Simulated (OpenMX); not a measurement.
# ScTe (P6_3/mmc) in OpenMX: reference runs

Reference runs on ScTe: the cell as given and a disturbed copy.

All numbers are computed with OpenMX 3.8.5; they aren't measurements. Logs are shortened: lines on timing, memory, paths and dates and some standing lists are left out, and cuts for length are marked.

### Step 1. The crystal as given

The structure is hexagonal, space group P6_3/mmc (No. 194). The conventional cell has a = 4.122 Å, b = 4.122 Å, c = 6.735 Å, α = 90.00°, β = 90.00°, γ = 120.00°. Te (site symmetry -6m2) is surrounded by 6 Sc at 2.92 Å. Sc (site symmetry -3m) is surrounded by 6 Te at 2.92 Å.

### Step 2. Single point, PBE

The input, ScTe.dat:

```
System.CurrrentDirectory             ./
System.Name                          ScTe
DATA.PATH                            ./DFT_DATA13
level.of.stdout                      1
level.of.fileout                     0
Species.Number                       2
<Definition.of.Atomic.Species
  Te  Te7.0-s3p2d2f1         Te_PBE13
  Sc  Sc7.0-s3p2d2           Sc_PBE13
Definition.of.Atomic.Species>

Atoms.Number                         4
Atoms.SpeciesAndCoordinates.Unit     FRAC
<Atoms.SpeciesAndCoordinates
    1  Te    0.6666666667    0.3333333333    0.7500000000   8.000  8.000
    2  Te    0.3333333333    0.6666666667    0.2500000000   8.000  8.000
    3  Sc    0.0000000000    0.0000000000    0.5000000000   5.500  5.500
    4  Sc    0.0000000000    0.0000000000    0.0000000000   5.500  5.500
Atoms.SpeciesAndCoordinates>

Atoms.UnitVectors.Unit               Ang
<Atoms.UnitVectors
     4.1220000000    0.0000000000    0.0000000000
    -2.0610000000    3.5697567144    0.0000000000
     0.0000000000    0.0000000000    6.7350000000
Atoms.UnitVectors>

scf.XcType                           GGA-PBE
scf.SpinPolarization                 off
scf.ElectronicTemperature            580.226
scf.energycutoff                     500.0
scf.maxIter                          100
scf.EigenvalueSolver                 band
scf.Kgrid                            9 9 5
scf.Mixing.Type                      rmm-diisk
scf.Init.Mixing.Weight               0.05
scf.Min.Mixing.Weight                0.001
scf.Max.Mixing.Weight                0.3
scf.Mixing.History                   25
scf.Mixing.StartPulay                8
scf.criterion                        1.0e-8
scf.stress.tensor                    on
MD.Type                              nomd
```

Potentials or basis: OpenMX 2013 PBE set, Te7.0-s3p2d2f1, Sc7.0-s3p2d2, grid cutoff 500 Ry.

Launch:

```sh
$ openmx ScTe.dat -nt 1 > ScTe.std
```

ScTe.out:

```text
Required cutoff energy (Ryd) for 3D-grids = 500.0000
      Used cutoff energy (Ryd) for 3D-grids = 499.6977, 499.6977, 493.5281
  Num. of grids of a-, b-, and c-axes = 48, 48, 90

  Num.Grid1.    48
  Num.Grid2.    48
  Num.Grid3.    90

  Cell_Volume =    668.776053190001 (Bohr^3)
  GridVol     =      0.003225193158 (Bohr^3)
  Cell vectors (bohr) of the grid cell (gtv)
    gtv_a =  0.162280219269,  0.000000000000,  0.000000000000
    gtv_b = -0.081140109635,  0.140538792419,  0.000000000000
    gtv_c =  0.000000000000,  0.000000000000,  0.141414494812
    |gtv_a| =  0.162280219269
    |gtv_b| =  0.162280219269
    |gtv_c| =  0.141414494812

***********************************************************

***********************************************************
                  SCF history at MD= 1
***********************************************************

   SCF=   1  NormRD=  1.000000000000  Uele= -58.650837045674
   SCF=   2  NormRD=  0.688026282263  Uele= -58.670802784755
   SCF=   3  NormRD=  0.616496397197  Uele= -58.704280153817
   SCF=   4  NormRD=  0.415785757311  Uele= -58.796457849512
   SCF=   5  NormRD=  0.283364183487  Uele= -58.851233244622
   SCF=   6  NormRD=  0.195135142851  Uele= -58.883196156382
   SCF=   7  NormRD=  0.135671692717  Uele= -58.901451218143
   SCF=   8  NormRD=  0.095124262330  Uele= -58.911586222608
   SCF=   9  NormRD=  0.006053833539  Uele= -58.921703744306
   SCF=  10  NormRD=  0.001830889043  Uele= -58.919263541213
   SCF=  11  NormRD=  0.000879743005  Uele= -58.919456554221
   SCF=  12  NormRD=  0.000033488090  Uele= -58.919266546792
   SCF=  13  NormRD=  0.000009239630  Uele= -58.919283358581
   SCF=  14  NormRD=  0.000061172988  Uele= -58.919279547758
   SCF=  15  NormRD=  0.000000685479  Uele= -58.919278952875
   SCF=  16  NormRD=  0.000000081865  Uele= -58.919279692303
   SCF=  17  NormRD=  0.000000025095  Uele= -58.919279685329

***********************************************************
        Total energy (Hartree) at MD = 1
***********************************************************

  Uele.        -58.919279685329

  Ukin.        162.313348397548
  UH0.       -2805.314440015310
  UH1.           0.007115532639
  Una.        -150.019641653729
  Unl.         -25.238222717990
  Uxc0.        -23.482166500293
  Uxc1.        -23.482166500293
  Ucore.      2572.743938803580
  Uhub.          0.000000000000
  Ucs.           0.000000000000
  Uzs.           0.000000000000
  Uzo.           0.000000000000
  Uef.           0.000000000000
  UvdW           0.000000000000
  Utot.       -292.472234653847

  Note:
[... 19 lines left out ...]
  (see also PRB 72, 045121(2005) for the energy contributions)

  Chemical potential (Hartree)      -0.136681355335

***********************************************************
           Eigenvalues (Hartree) of SCF KS-eq.
***********************************************************

   Chemical Potential (Hatree) =  -0.13668135533515
   Number of States            =  53.99999999999999
   Eigenvalues
              Up-spin           Down-spin

   kloop=0
   k1=  -0.44444 k2=  -0.44445 k3=  -0.40000

    1   -1.98590429195433  -1.98590429195433
    2   -1.98575995773718  -1.98575995773718
    3   -1.51998801601858  -1.51998801601858
    4   -1.51996409294370  -1.51996409294370
    5   -1.51980204944593  -1.51980204944593
    6   -1.51971547735884  -1.51971547735884
[... 67 lines left out ...]
   34   -0.04852045329502  -0.04852045329502
   35   -0.04199976492589  -0.04199976492589
   [... 55 higher levels ...]

   [... 200 further k-points ...]

   kloop=202
   k1=   0.00000 k2=  -0.00000 k3=   0.00000

    1   -1.98605416847653  -1.98605416847653
[... 46 lines left out ...]
      4   Sc      5.168587433  5.168587433  10.337174865   0.000000000

 Sum of MulP: up   =    27.00000 down          =    27.00000
              total=    54.00000 ideal(neutral)=    54.00000

  Decomposed Mulliken populations

    1   Te          Up spin      Down spin     Sum           Diff
            multiple
  s           0    0.924302837  0.924302837   1.848605675   0.000000000
   sum over m      0.924302837  0.924302837   1.848605675   0.000000000
  s           1   -0.001154334 -0.001154334  -0.002308669   0.000000000
   sum over m     -0.001154334 -0.001154334  -0.002308669   0.000000000
  s           2   -0.000787374 -0.000787374  -0.001574747   0.000000000
   sum over m     -0.000787374 -0.000787374  -0.001574747   0.000000000
   sum over m+mul  0.922361130  0.922361130   1.844722259   0.000000000
  px          0    0.739631907  0.739631907   1.479263813   0.000000000
  py          0    0.740043540  0.740043540   1.480087080   0.000000000
  pz          0    0.737312106  0.737312106   1.474624212   0.000000000
   sum over m      2.216987553  2.216987553   4.433975105   0.000000000
  px          1   -0.001260450 -0.001260450  -0.002520900   0.000000000
  py          1   -0.001265928 -0.001265928  -0.002531857   0.000000000
  pz          1   -0.001656901 -0.001656901  -0.003313802   0.000000000
   sum over m     -0.004183279 -0.004183279  -0.008366559   0.000000000
   sum over m+mul  2.212804273  2.212804273   4.425608547   0.000000000
  d3z^2-r^2   0    1.000095467  1.000095467   2.000190935   0.000000000
  dx^2-y^2    0    1.000022166  1.000022166   2.000044332   0.000000000
  dxy         0    1.000044902  1.000044902   2.000089804   0.000000000
  dxz         0    1.000196563  1.000196563   2.000393126   0.000000000
  dyz         0    1.000193206  1.000193206   2.000386413   0.000000000
   sum over m      5.000552304  5.000552304  10.001104609   0.000000000
  d3z^2-r^2   1    0.060862189  0.060862189   0.121724378   0.000000000
  dx^2-y^2    1    0.038928390  0.038928390   0.077856781   0.000000000
  dxy         1    0.038970558  0.038970558   0.077941117   0.000000000
  dxz         1    0.021270496  0.021270496   0.042540993   0.000000000
  dyz         1    0.021199110  0.021199110   0.042398221   0.000000000
   sum over m      0.181230745  0.181230745   0.362461489   0.000000000
   sum over m+mul  5.181783049  5.181783049  10.363566098   0.000000000
  f5z^2-3r^2  0    0.000768377  0.000768377   0.001536754   0.000000000
  f5xz^2-xr^2 0    0.004079554  0.004079554   0.008159108   0.000000000
  f5yz^2-yr^2 0    0.004036649  0.004036649   0.008073298   0.000000000
  fzx^2-zy^2  0   -0.000319887 -0.000319887  -0.000639774   0.000000000
  fxyz        0   -0.000309876 -0.000309876  -0.000619751   0.000000000
  fx^3-3*xy^2 0   -0.000390503 -0.000390503  -0.000781006   0.000000000
  f3yx^2-y^3  0    0.006599801  0.006599801   0.013199602   0.000000000
   sum over m      0.014464115  0.014464115   0.028928231   0.000000000
   sum over m+mul  0.014464115  0.014464115   0.028928231   0.000000000

    2   Te          Up spin      Down spin     Sum           Diff
            multiple
  s           0    0.924302837  0.924302837   1.848605675   0.000000000
   sum over m      0.924302837  0.924302837   1.848605675   0.000000000
  s           1   -0.001154334 -0.001154334  -0.002308669   0.000000000
   sum over m     -0.001154334 -0.001154334  -0.002308669   0.000000000
  s           2   -0.000787374 -0.000787374  -0.001574747   0.000000000
   sum over m     -0.000787374 -0.000787374  -0.001574747   0.000000000
   sum over m+mul  0.922361130  0.922361130   1.844722259   0.000000000
  px          0    0.739631907  0.739631907   1.479263813   0.000000000
  py          0    0.740043540  0.740043540   1.480087080   0.000000000
  pz          0    0.737312106  0.737312106   1.474624212   0.000000000
   sum over m      2.216987553  2.216987553   4.433975105   0.000000000
  px          1   -0.001260450 -0.001260450  -0.002520900   0.000000000
  py          1   -0.001265928 -0.001265928  -0.002531857   0.000000000
  pz          1   -0.001656901 -0.001656901  -0.003313802   0.000000000
   sum over m     -0.004183279 -0.004183279  -0.008366559   0.000000000
   sum over m+mul  2.212804273  2.212804273   4.425608547   0.000000000
  d3z^2-r^2   0    1.000095467  1.000095467   2.000190935   0.000000000
  dx^2-y^2    0    1.000022166  1.000022166   2.000044332   0.000000000
  dxy         0    1.000044902  1.000044902   2.000089804   0.000000000
  dxz         0    1.000196563  1.000196563   2.000393126   0.000000000
  dyz         0    1.000193206  1.000193206   2.000386413   0.000000000
   sum over m      5.000552304  5.000552304  10.001104609   0.000000000
  d3z^2-r^2   1    0.060862189  0.060862189   0.121724378   0.000000000
  dx^2-y^2    1    0.038928390  0.038928390   0.077856781   0.000000000
  dxy         1    0.038970558  0.038970558   0.077941117   0.000000000
  dxz         1    0.021270496  0.021270496   0.042540993   0.000000000
  dyz         1    0.021199110  0.021199110   0.042398221   0.000000000
   sum over m      0.181230745  0.181230745   0.362461489   0.000000000
   sum over m+mul  5.181783049  5.181783049  10.363566098   0.000000000
  f5z^2-3r^2  0    0.000768377  0.000768377   0.001536754   0.000000000
  f5xz^2-xr^2 0    0.004079554  0.004079554   0.008159108   0.000000000
  f5yz^2-yr^2 0    0.004036649  0.004036649   0.008073298   0.000000000
  fzx^2-zy^2  0   -0.000319887 -0.000319887  -0.000639774   0.000000000
  fxyz        0   -0.000309876 -0.000309876  -0.000619751   0.000000000
  fx^3-3*xy^2 0   -0.000390503 -0.000390503  -0.000781006   0.000000000
  f3yx^2-y^3  0    0.006599801  0.006599801   0.013199602   0.000000000
   sum over m      0.014464115  0.014464115   0.028928231   0.000000000
   sum over m+mul  0.014464115  0.014464115   0.028928231   0.000000000

    3   Sc          Up spin      Down spin     Sum           Diff
            multiple
  s           0    0.999989094  0.999989094   1.999978189   0.000000000
   sum over m      0.999989094  0.999989094   1.999978189   0.000000000
  s           1    0.159974695  0.159974695   0.319949390   0.000000000
   sum over m      0.159974695  0.159974695   0.319949390   0.000000000
  s           2   -0.007036967 -0.007036967  -0.014073933   0.000000000
   sum over m     -0.007036967 -0.007036967  -0.014073933   0.000000000
   sum over m+mul  1.152926823  1.152926823   2.305853645   0.000000000
  px          0    0.995433305  0.995433305   1.990866611   0.000000000
  py          0    0.995433291  0.995433291   1.990866582   0.000000000
  pz          0    0.995451362  0.995451362   1.990902724   0.000000000
   sum over m      2.986317959  2.986317959   5.972635917   0.000000000
  px          1    0.061067695  0.061067695   0.122135390   0.000000000
[... 36 lines left out ...]
  d3z^2-r^2   0    0.245770018  0.245770018   0.491540036   0.000000000
  dx^2-y^2    0    0.144309935  0.144309935   0.288619871   0.000000000
  dxy         0    0.145030235  0.145030235   0.290060471   0.000000000
  dxz         0    0.162271281  0.162271281   0.324542561   0.000000000
  dyz         0    0.162165167  0.162165167   0.324330333   0.000000000
   sum over m      0.859546636  0.859546636   1.719093272   0.000000000
  d3z^2-r^2   1   -0.000573816 -0.000573816  -0.001147631   0.000000000
  dx^2-y^2    1   -0.001801899 -0.001801899  -0.003603798   0.000000000
  dxy         1   -0.001793528 -0.001793528  -0.003587055   0.000000000
  dxz         1    0.000208926  0.000208926   0.000417853   0.000000000
  dyz         1    0.000210583  0.000210583   0.000421166   0.000000000
   sum over m     -0.003749733 -0.003749733  -0.007499467   0.000000000
   sum over m+mul  0.855796903  0.855796903   1.711593805   0.000000000

***********************************************************
       xyz-coordinates (Ang) and forces (Hartree/Bohr)
***********************************************************

<coordinates.forces
  4
    1    Te     2.06100   1.18992   5.05125  -0.000110856064  0.000248956682  0.000000000231
    2    Te    -0.00000   2.37984   1.68375   0.000110856010 -0.000248956682 -0.000000000231
    3    Sc     0.00000   0.00000   3.36750   0.000000000027  0.000000000000  0.000000000000
    4    Sc     0.00000   0.00000   0.00000   0.000000000028 -0.000000000000 -0.000000000000
coordinates.forces>

***********************************************************
       Fractional coordinates of the final structure
***********************************************************

     1     Te     0.66666666670000   0.33333333330000   0.75000000000000
     2     Te     0.33333333330000   0.66666666670000   0.25000000000000
     3     Sc     0.00000000000000   0.00000000000000   0.50000000000000
     4     Sc     0.00000000000000   0.00000000000000   0.00000000000000
```

It took 4.1 min on 1 thread of Arm Neoverse V1, shared host; peak memory 1.4 GiB.

What came out:

| Quantity | Value |
| --- | --- |
| Free energy | -7958.6067 eV |
| Pressure | 3.8 GPa |
| Largest force | 0.014 eV/Å |
| Band gap on the k mesh | none (metal or under the smearing width) |
| Mulliken charges | Te -0.66; Sc +0.66 e |

Forces on the atoms (eV/Å):
```
Te  -0.006  0.013  0.000
Te   0.006 -0.013  0.000
Sc   0.000  0.000  0.000
Sc   0.000  0.000  0.000
```

Caveat: Mulliken charges move with the basis; the basis of atomic orbitals isn't converged, which shifts pressures, moduli and gaps. The run has no spin-orbit coupling, so splittings on Te are missing.

[end of part 1 of 2]
